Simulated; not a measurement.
Set up this calculation, as the native input.

- Task: relaxation of cell and atoms
- Functional: PBEsol
- Potentials or basis: built-in PAW
- Cutoff: 420 eV (not typed: the program's choice for these potentials)
- k mesh: 11 × 11 × 4
- Occupations: fermi-dirac, width 0.05 eV
- Spin: no spin polarisation

Crystal: ReB2.

```
CELL_PARAMETERS angstrom
2.90000 0.00000 0.00000
-1.45000 2.51147 0.00000
0.00000 0.00000 7.47800
ATOMIC_POSITIONS crystal
Re 0.66667 0.33333 0.75000
Re 0.33333 0.66667 0.25000
B 0.66667 0.33333 0.45200
B 0.33333 0.66667 0.95200
B 0.66667 0.33333 0.04800
B 0.33333 0.66667 0.54800
```

The input as run:

input.yaml

```yaml
crystal:
  lattice:
    - [2.9, 0.0, 0.0]
    - [-1.45, 2.511473671, 0.0]
    - [0.0, 0.0, 7.478]
  atoms:
    - { symbol: Re, position: [0.6666666667, 0.3333333333, 0.75] }
    - { symbol: Re, position: [0.3333333333, 0.6666666667, 0.25] }
    - { symbol: B, position: [0.6666666667, 0.3333333333, 0.452] }
    - { symbol: B, position: [0.3333333333, 0.6666666667, 0.952] }
    - { symbol: B, position: [0.6666666667, 0.3333333333, 0.048] }
    - { symbol: B, position: [0.3333333333, 0.6666666667, 0.548] }
hamiltonian:
  xc: pbesol
  pseudopotentials: { kind: paw }
kpoints:
  mp_grid: { grid: [11, 11, 4] }
scf:
  occupations: { method: fermi_dirac, width: 0.05 }
output:
  forces: true
  stress: true
  eigenvalues: true
  write_density: true
  write_potential: true
  elf: true
  volumetric_format: npy
relax:
  f_tol: 0.01
  max_steps: 40
  cell: { stress_tol: 0.05 }
```

Potentials or basis: built-in PAW.

Launch:

```bash
$ dft run input.yaml --threads 2 --pin off --max-ram 5632MiB --backend cpu --events-out ev --progress --plain --runs-dir out
```

Results of the run:

The relaxed volume is 8.99 Å³/atom. The relaxed cell is a = 2.890 Å, b = 2.890 Å, c = 7.455 Å, α = 90.00°, β = 90.00°, γ = 120.00° and the space group after relaxing (to 0.05 Å) is P6_3/mmc (No. 194). The energy gained by relaxing is 1.0 meV/atom. The ionic steps are 5 and the pressure after relaxing is 0.0 GPa. The largest force after relaxing is 0.007 eV/Å and the band gap on the k mesh is none (metal or under the smearing width).

Caveat: the plane-wave basis is chosen anew once the cell has moved, so the energies of steps on either side of that aren't comparable; the PAW data sets come from PBE, with cores solved anew for the run's functional, which leaves a small shift of forces and pressure.

Wall time 13 s on 2 threads of Arm Neoverse V1, with other jobs on the host, peak memory 0.37 GiB.
